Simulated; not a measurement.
# ZnCdSe2 (P-4m2): notebook, part 2 of 2

### 4 Band structure, PBE

input.yaml reads:

```yaml
crystal:
  lattice:
    - [4.15045226, 0.0, 0.0]
    - [0.0, 4.15045226, 0.0]
    - [0.0, 0.0, 5.96197231]
  atoms:
    - { symbol: Cd, position: [0.0, 0.0, 0.0] }
    - { symbol: Se, position: [0.5, 0.0, 0.27392259] }
    - { symbol: Se, position: [0.0, 0.5, 0.72607741] }
    - { symbol: Zn, position: [0.5, 0.5, 0.5] }
hamiltonian:
  xc: pbe
  pseudopotentials: { kind: paw }
kpoints:
  mp_grid: { grid: [5, 5, 4] }
  band_path:
    path:
      - [[0.0, 0.0, 0.0], [0.0, 0.5, 0.0], [0.5, 0.5, 0.0], [0.0, 0.0, 0.0], [0.0, 0.0, 0.5], [0.0, 0.5, 0.5], [0.5, 0.5, 0.5], [0.0, 0.0, 0.5]]
      - [[0.0, 0.5, 0.0], [0.0, 0.5, 0.5]]
      - [[0.5, 0.5, 0.0], [0.5, 0.5, 0.5]]
    npoints: 14
scf:
  occupations: { method: fermi_dirac, width: 0.05 }
  n_extra_bands: 10
output:
  forces: true
  stress: true
  eigenvalues: true
  fatbands: false
```

Potentials or basis: built-in PAW.

Command:

```sh
dft run input.yaml --threads 2 --pin off --max-ram 5632MiB --backend cpu --events-out ev --progress --plain --runs-dir out
```

What it wrote:

```text
Warning: RAYON_NUM_THREADS=2 ignored (pool sized by the plan → 2); use --threads N
scf.n_extra_bands = 10 over 32 filled bands (N_el = 64.0): the run solves 42 bands
Engine: dft, x86_64-unknown-linux-gnu
Pseudopotentials: kind: paw
Pseudopotential: Cd, paw, valence charge 20, recommended cutoff 420 eV (normal), Cd.paw
Pseudopotential: Se, paw, valence charge 16, recommended cutoff 420 eV (normal), Se.paw
Pseudopotential: Zn, paw, valence charge 12, recommended cutoff 420 eV (normal), Zn.paw
Functional definition: PBE
  parameter kappa = 0.804
  parameter beta = 0.06672455060314922
  exchange = pbe_x(kappa = kappa, mu = beta*pi^2/3)
  correlation = pbe_c(beta = beta)
Crystal: 4 atoms, lattice volume = 102.702 Å³
Basis set: ecut = 420 eV, 1971 PW (Γ), exchange–correlation on 60×60×80 points (8 copies of the dense FFT grid, shifted against one another)
Bands: 42, of which v1, the nominal top of the filled ones, is band 32 counted from 1 (31 counted from 0)
Symmetry: 8 space group operations
Space group: P-4m2 (ITA 115), of the structure as read, at distance tolerance 4.7e-5 Å
k-points: 18 of 100 (time reversal used)
Non-local potential: Cd, projectors of the file, l = 0: 3, l = 1: 2, l = 2: 2, l = 3: 1
Non-local potential: Se, projectors of the file, l = 0: 2, l = 1: 2, l = 2: 3, l = 3: 1
Non-local potential: Zn, projectors of the file, l = 0: 2, l = 1: 2, l = 2: 3, l = 3: 1
PAW form: soft (Blöchl's): semilocal exchange-correlation on the pseudo side does not see the compensation charge
PAW one-centre angular grid: Cd, 590 points (default); XC on 64 Gauss nodes
PAW one-centre angular grid: Se, 590 points (default); XC on 64 Gauss nodes
PAW one-centre angular grid: Zn, 590 points (default); XC on 64 Gauss nodes
Initial density: superposition of atomic densities (neutral atoms: chi_scale 0, normalization atom), corrected by the library's trained network
Initial wavefunctions: pseudopotential atomic-orbital guess
Functional: x = pbe(κ = 0.804, μ = 0.2195149727645171), c = pbe(β = 0.06672455060314922)
SCF iter   1: F=—  HF=-22514.250143 eV  |F-HF|=—  |Δ(HF+E_count)|=         —  Δρ=7.26e-4  dr2=8.39e-4  ethr=1.77e-3  ⟨swp⟩=6.6  Hψ=2975  notcnv=0  defer=8
preconditioner: auto → Resta (q_TF=auto, 2.521 Å⁻¹)  ε∞=4.0  [insulator: Δε(μ)=0.773 eV  Ē_g=12.739 eV  σ=0.050 eV  W_gap=1.00  n_scr=28 (ndim 8)  ℏωp=22.0 eV  f_vac=0.166  D(μ)=0.00/eV (n_scr^D=0)  ε∞_Penn≈4.0]
SCF iter   2: F=—  HF=-22514.251031 eV  |F-HF|=—  |Δ(HF+E_count)|=   8.88e-4  Δρ=4.94e-4  dr2=3.50e-4  ethr=1.31e-6  ⟨swp⟩=2.2  Hψ=1424  notcnv=0  defer=28
SCF iter   3: F=—  HF=-22514.251070 eV  |F-HF|=—  |Δ(HF+E_count)|=   3.89e-5  Δρ=2.79e-4  dr2=5.87e-5  ethr=5.46e-7  ⟨swp⟩=2.0  Hψ=1019  notcnv=0  defer=28
SCF iter   4: F=—  HF=-22514.251062 eV  |F-HF|=—  |Δ(HF+E_count)|=   7.43e-6  Δρ=1.11e-4  dr2=1.17e-5  ethr=9.17e-8  ⟨swp⟩=2.0  Hψ=923  notcnv=0  defer=28
SCF iter   5: F=—  HF=-22514.251065 eV  |F-HF|=—  |Δ(HF+E_count)|=   2.97e-6  Δρ=5.15e-5  dr2=3.25e-6  ethr=1.82e-8  ⟨swp⟩=2.0  Hψ=893  notcnv=0  defer=28
SCF iter   6: F=—  HF=-22514.251071 eV  |F-HF|=—  |Δ(HF+E_count)|=   5.85e-6  Δρ=2.27e-5  dr2=5.72e-7  ethr=5.08e-9  ⟨swp⟩=2.0  Hψ=1021  notcnv=0  defer=28
SCF iter   7: F=-22514.251072 eV  HF=-22514.251072 eV  |F-HF|=5.98e-8  |Δ(HF+E_count)|=   4.91e-7  Δρ=6.06e-6  dr2=2.99e-8  ethr=1.56e-10  ⟨swp⟩=7.7  Hψ=3779  notcnv=0
SCF 1 converged in 7 iterations: F = -22514.251072 eV  dr2 = 2.99e-8
NSCF: frozen V_eff on 129 k-points
SCF converged after 7 iterations
Free energy (F): -22514.251072 eV
Harris-Foulkes:  -22514.251072 eV  (|F-HF|=5.98e-8)
Internal energy: -22514.251060 eV  (E = F + TS)
E sigma→0 (E₀):  -22514.251066 eV
Entropy (-TS):   -0.000012 eV (-0.003 meV/atom)
Fermi energy:    7.493821 eV
--- Per-component energies (eV) ---
  E_band       = -1277.914138
  E_kinetic    = 873.527364
  E_local      = -10793.205054  (includes V_loc(G=0)·N_el)
  E_nonlocal   = -543.630080
  E_hartree    = 5077.627071
  E_xc         = -522.285020
  E_vxc        = -469.875733  (∫ρ·V_xc dr)
  E_paw        = -9734.382437  (= ΣΔE_a)
  E_vpaw       = -499.984307  (= ΣTr[D̂ρ^β])
  E_aug_tail   = -0.001504  (compensation charges beyond the density's cutoff)
  E_ewald      = -6871.901401
  E_smearing   = -0.000012  (= −TS)
  E_closure    = 0.000000  (closes the sum)
  Σ components = -22514.251072   (vs F -22514.251072, Δ=0.00e0)
--- Forces (eV/Å), atoms counted from 1 ---
  atom   1  Cd     0.00000000     0.00000000     0.00000000
  atom   2  Se    -0.00000000     0.00000000    -0.03287119
  atom   3  Se    -0.00000000     0.00000000     0.03287119
  atom   4  Zn     0.00000000     0.00000000     0.00000000
  max |Σ_I F_I| component: 1.39e-17 eV/Å
--- Stress (GPa, compression-positive) ---
        1.744712       0.000000      -0.000000
        0.000000       1.744712       0.000000
       -0.000000       0.000000       1.640756
  P = ⅓ Tr σ = 1.7101 GPa (17.101 kbar)
--- Band table (eV; the first three rows and the last of 18) ---
  k-point 0: bands = ["-94.6049", "-55.6812", "-55.6812", "-55.6597", "-39.6836", "-39.6836", "-39.6816", "-39.6816", "-39.6709", "-39.6709", "-39.6684", "-39.6682", "-39.6661", "-39.6660", "-5.8058", "-5.0356", "-0.7663", "-0.7663", "-0.6422", "-0.6208", "-0.4981", "0.7090", "0.7090", "0.7931", "0.9204", "0.9586", "2.6464", "5.0563", "5.0563", "6.9195", "7.0804", "7.0804", "7.8617", "10.2593", "10.6619", "12.9656", "12.9660", "12.9660", "16.4312", "16.9882", "17.6104", "17.6104"]
  k-point 1: bands = ["-94.6049", "-55.6812", "-55.6812", "-55.6597", "-39.6836", "-39.6836", "-39.6816", "-39.6816", "-39.6709", "-39.6709", "-39.6684", "-39.6683", "-39.6661", "-39.6660", "-5.7205", "-5.1340", "-0.7671", "-0.7671", "-0.7126", "-0.6053", "-0.4979", "0.6989", "0.6989", "0.7505", "0.8729", "0.9583", "3.1566", "5.2737", "5.2737", "5.6971", "6.7337", "6.7337", "9.1941", "10.4602", "10.7945", "12.2967", "13.5220", "13.5220", "15.4193", "16.5578", "16.5578", "16.7080"]
  k-point 2: bands = ["-94.6049", "-55.6812", "-55.6812", "-55.6597", "-39.6836", "-39.6836", "-39.6816", "-39.6816", "-39.6709", "-39.6709", "-39.6684", "-39.6683", "-39.6661", "-39.6660", "-5.5878", "-5.2801", "-0.7690", "-0.7679", "-0.7679", "-0.6010", "-0.4977", "0.6889", "0.6889", "0.7036", "0.8562", "0.9581", "4.2867", "4.3035", "5.6625", "5.6625", "6.2284", "6.2284", "10.3518", "10.7278", "11.1749", "11.2439", "14.4986", "14.6361", "14.6361", "15.1431", "15.1431", "15.7065"]
  k-point 17: bands = ["-94.6049", "-55.6814", "-55.6814", "-55.6597", "-39.6838", "-39.6836", "-39.6815", "-39.6815", "-39.6710", "-39.6709", "-39.6684", "-39.6684", "-39.6659", "-39.6659", "-5.1060", "-5.0705", "-0.6478", "-0.6289", "-0.5650", "-0.4472", "-0.4442", "0.7761", "0.8248", "0.9073", "0.9836", "1.0404", "2.4342", "3.2018", "4.3545", "4.4588", "5.1904", "5.4219", "11.5462", "11.7404", "12.5881", "12.7592", "13.3495", "13.6066", "15.4705", "15.5453", "16.6804", "17.1352"]
```

bands.tsv:

```text
# k_distance	band_0	band_1	band_2	band_3	band_4	band_5	band_6	band_7	band_8	band_9	band_10	band_11	band_12	band_13	band_14	band_15	band_16	band_17	band_18	band_19	band_20	band_21	band_22	band_23	band_24	band_25	band_26	band_27	band_28	band_29	band_30	band_31	band_32	band_33	band_34	band_35	band_36	band_37	band_38	band_39	band_40	band_41
[... 149 lines left out ...]
6.749442	-102.098682	-63.175241	-63.175241	-63.153512	-47.177629	-47.177383	-47.175268	-47.175268	-47.164791	-47.164683	-47.162190	-47.162190	-47.159697	-47.159697	-12.545523	-12.545523	-8.158746	-8.086212	-8.028243	-7.930462	-7.930462	-6.698801	-6.684605	-6.576371	-6.444846	-6.444846	-5.197043	-4.173199	-2.985950	-2.802540	-2.802540	-2.801455	4.548806	4.868203	4.868203	4.927671	6.082462	6.082462	7.010689	7.238202	10.402745	10.869291
```

It took 19 s on 2 threads of Intel Xeon Platinum 8259CL at 2.50GHz (Skylake/Cascade Lake), shared host; peak memory 0.61 GiB.

Results:

| Quantity | Value |
| --- | --- |
| Free energy | -22514.2511 eV |
| Pressure | 1.7 GPa |
| Largest force | 0.033 eV/Å |
| Band gap on the k mesh | 0.78 eV, direct |
| Band gap along the path | 0.78 eV, direct |

Forces in eV/Å, atoms in the order of the input:
```
Cd   0.000  0.000  0.000
Se   0.000  0.000 -0.033
Se   0.000  0.000  0.033
Zn   0.000  0.000  0.000
```

Levels at the corners of the path, in eV from the valence-band top:
```csv
point,band 29,band 30,band 31,band 32,band 33,band 34,band 35,band 36
Γ,-2.02,-0.16,0.00,0.00,0.78,3.18,3.58,5.89
X,-2.50,-2.10,-1.07,-0.62,3.58,4.11,5.71,5.77
M,-2.13,-2.00,-2.00,-1.88,3.04,3.04,3.26,3.87
Γ,-2.02,-0.16,0.00,0.00,0.78,3.18,3.58,5.89
Z,-1.42,-1.42,-0.85,-0.85,3.27,3.65,4.09,4.16
R,-1.06,-0.87,-0.81,-0.57,2.29,2.44,5.95,6.41
A,-2.57,-2.39,-2.39,-2.39,4.96,5.28,5.28,5.34
Z,-1.42,-1.42,-0.85,-0.85,3.27,3.65,4.09,4.16
X,-2.50,-2.10,-1.07,-0.62,3.58,4.11,5.71,5.77
R,-1.06,-0.87,-0.81,-0.57,2.29,2.44,5.95,6.41
M,-2.13,-2.00,-2.00,-1.88,3.04,3.04,3.26,3.87
A,-2.57,-2.39,-2.39,-2.39,4.96,5.28,5.28,5.34
```

PBE gaps usually lie below the measured ones, often by a third to a half.

### 5 Band structure, LDA

Edit input.yaml of step 4 so:

```diff
@@ -11,3 +11,3 @@
 hamiltonian:
-  xc: pbe
+  xc: lda
   pseudopotentials: { kind: paw }
```

Potentials or basis: built-in PAW.

Command:

```sh
dft run input.yaml --threads 2 --pin off --max-ram 5632MiB --backend cpu --events-out ev --progress --plain --runs-dir out
```

What it wrote:

```text
Warning: RAYON_NUM_THREADS=2 ignored (pool sized by the plan → 2); use --threads N
[... 74 lines left out ...]
--- Band table (eV; the first three rows and the last of 18) ---
  k-point 0: bands = ["-94.7115", "-55.8645", "-55.8645", "-55.8446", "-40.2263", "-40.2263", "-40.2242", "-40.2241", "-40.2141", "-40.2141", "-40.2111", "-40.2110", "-40.2093", "-40.2092", "-6.1999", "-5.4252", "-1.0839", "-1.0839", "-0.9648", "-0.9409", "-0.8075", "0.2578", "0.2578", "0.3396", "0.4685", "0.4961", "2.2397", "4.7100", "4.7100", "6.5858", "6.7580", "6.7580", "7.2738", "9.7577", "10.1886", "12.5248", "12.5269", "12.5269", "15.8745", "16.3912", "17.1069", "17.1069"]
  k-point 1: bands = ["-94.7115", "-55.8645", "-55.8645", "-55.8446", "-40.2263", "-40.2263", "-40.2242", "-40.2241", "-40.2141", "-40.2141", "-40.2111", "-40.2110", "-40.2093", "-40.2092", "-6.1136", "-5.5253", "-1.0844", "-1.0844", "-1.0347", "-0.9244", "-0.8073", "0.2474", "0.2474", "0.2981", "0.4176", "0.4959", "2.7489", "4.9293", "4.9293", "5.2837", "6.4045", "6.4045", "8.6891", "9.9587", "10.3197", "11.8257", "13.0835", "13.0835", "14.9165", "16.0913", "16.0913", "16.2366"]
  k-point 2: bands = ["-94.7115", "-55.8645", "-55.8645", "-55.8446", "-40.2263", "-40.2263", "-40.2242", "-40.2241", "-40.2141", "-40.2141", "-40.2111", "-40.2110", "-40.2093", "-40.2092", "-5.9781", "-5.6746", "-1.0904", "-1.0849", "-1.0849", "-0.9194", "-0.8071", "0.2372", "0.2372", "0.2505", "0.3998", "0.4956", "3.8558", "3.9107", "5.3230", "5.3230", "5.8902", "5.8902", "9.8644", "10.2248", "10.7134", "10.7255", "14.0174", "14.1841", "14.1841", "14.7073", "14.7073", "15.2192"]
  k-point 17: bands = ["-94.7115", "-55.8647", "-55.8647", "-55.8446", "-40.2264", "-40.2262", "-40.2240", "-40.2240", "-40.2142", "-40.2141", "-40.2111", "-40.2111", "-40.2091", "-40.2091", "-5.4951", "-5.4601", "-0.9627", "-0.9422", "-0.8842", "-0.7684", "-0.7663", "0.3209", "0.3663", "0.4516", "0.5291", "0.5866", "2.0375", "2.7960", "3.9792", "4.0920", "4.8355", "5.0720", "11.0731", "11.2725", "12.1075", "12.2940", "12.8569", "13.1289", "14.9783", "15.0688", "16.2112", "16.6332"]
```

Run time: 16 s. Hardware: 2 threads of Intel Xeon Platinum 8259CL at 2.50GHz (Skylake/Cascade Lake), shared host; peak memory 0.6 GiB.

What came out:

```yaml
Free_energy: -22132.9586 eV
Pressure: -3.3 GPa
Largest_force: 0.064 eV/Å
Band_gap_on_the_k_mesh: 0.52 eV, direct
Band_gap_along_the_path: 0.52 eV, direct
```

Forces on the atoms (eV/Å):
```
Cd   0.000  0.000  0.000
Se   0.000  0.000 -0.064
Se   0.000  0.000  0.064
Zn   0.000  0.000  0.000
```

Levels at the corners of the path, in eV from the valence-band top:
```tsv
point	band 29	band 30	band 31	band 32	band 33	band 34	band 35	band 36
Γ	-2.05	-0.17	0.00	0.00	0.52	3.00	3.43	5.77
X	-2.54	-2.15	-1.09	-0.63	3.42	3.94	5.52	5.61
M	-2.15	-2.02	-2.02	-1.91	2.85	2.85	3.10	3.72
Γ	-2.05	-0.17	0.00	0.00	0.52	3.00	3.43	5.77
Z	-1.43	-1.43	-0.87	-0.87	3.11	3.47	3.96	3.97
R	-1.08	-0.88	-0.82	-0.58	2.09	2.22	5.84	6.31
A	-2.62	-2.43	-2.43	-2.42	4.83	5.13	5.13	5.23
Z	-1.43	-1.43	-0.87	-0.87	3.11	3.47	3.96	3.97
X	-2.54	-2.15	-1.09	-0.63	3.42	3.94	5.52	5.61
R	-1.08	-0.88	-0.82	-0.58	2.09	2.22	5.84	6.31
M	-2.15	-2.02	-2.02	-1.91	2.85	2.85	3.10	3.72
A	-2.62	-2.43	-2.43	-2.42	4.83	5.13	5.13	5.23
```

Caveat: the PAW data sets come from PBE, with cores solved anew for the run's functional, which leaves a small shift of forces and pressure. A hybrid or GW would open this gap; LDA tends to underestimate it.

### 6 Overview

```csv
level,spin,gap on the mesh (eV),pressure (GPa),largest force (eV/Å)
PBE,off,0.78,1.7,0.03
PBE,"SOC, no magnetisation",0.66,1.7,0.04
LDA,off,0.52,-3.3,0.06
```

Alike in all rows: task band structure; potentials or basis built-in PAW; cell as given; k mesh 5 × 5 × 4; cutoff (eV) 420; smearing fermi-dirac 0.05 eV.

The pressure there spans -3.3 GPa (LDA) to 1.7 GPa (PBE); a positive pressure means that this level wants a larger cell, a negative one a smaller.

Caveats: the PAW data sets come from PBE, with cores solved anew for the run's functional, which leaves a small shift of forces and pressure (some runs).

Absolute energies hang on the potentials; compare differences alone.
